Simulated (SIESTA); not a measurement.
TiS2 in SIESTA: the effect of functional

TiS2:

```
Ti S
1.0
     3.41200    0.00000    0.00000
    -1.70600    2.95488    0.00000
     0.00000    0.00000    5.69500
Ti S
1 2
Direct
  0.00000 0.00000 0.00000
  0.66667 0.33333 0.75000
  0.33333 0.66667 0.25000
```

Alike in all runs:

```yaml
Program: SIESTA 5.4.2
Task: band structure
Basis: DZP (energy shift 0.003 Ry; two zetas on semicore shells)
Grid_cutoff: 800 Ry
Energy_shift: 0.003 Ry
k_mesh: 9 × 9 × 5
Occupations: fermi-dirac, width 0.05 eV
Spin: no spin polarisation
```

Question: One run gave: pressure -1.7 GPa; largest force 0.09 eV/Å. Which functional did it use?
A. LDA
B. AM05
C. BLYP
D. vdW-DF-cx
E. PBEsol

Answer: D.

```tsv
functional	potentials or basis	pressure (GPa)	largest force (eV/Å)
AM05	PseudoDojo 0.4 standard (PBEsol files)	-2.5	0.12
BLYP	PseudoDojo 0.4 standard (PBE files)	6.0	0.25
vdW-DF-cx	PseudoDojo 0.4 standard (PBE files)	-1.7	0.09
PBEsol	PseudoDojo 0.4 standard (PBEsol files)	-2.8	0.04
LDA	PseudoDojo 0.4 standard (LDA files)	-5.5	0.20
```

Caveats: the basis of atomic orbitals isn't converged, which shifts pressures, moduli and gaps; the potentials were made for another functional, which shifts forces and pressure (some runs).

Runs at the PBE level aren't shown here.

Wall times with 3 atoms in the input: AM05 band structure, 2.2 min; LDA band structure, 2.2 min; PBEsol band structure, 2.2 min; BLYP band structure, 2.2 min; vdW-DF-cx band structure, 4.2 min. They ran on one thread of Intel Xeon at 2.5 GHz (Skylake/Cascade Lake). The times give a sense of scale, and aren't a controlled comparison. The hosts were shared, so the times are rough.
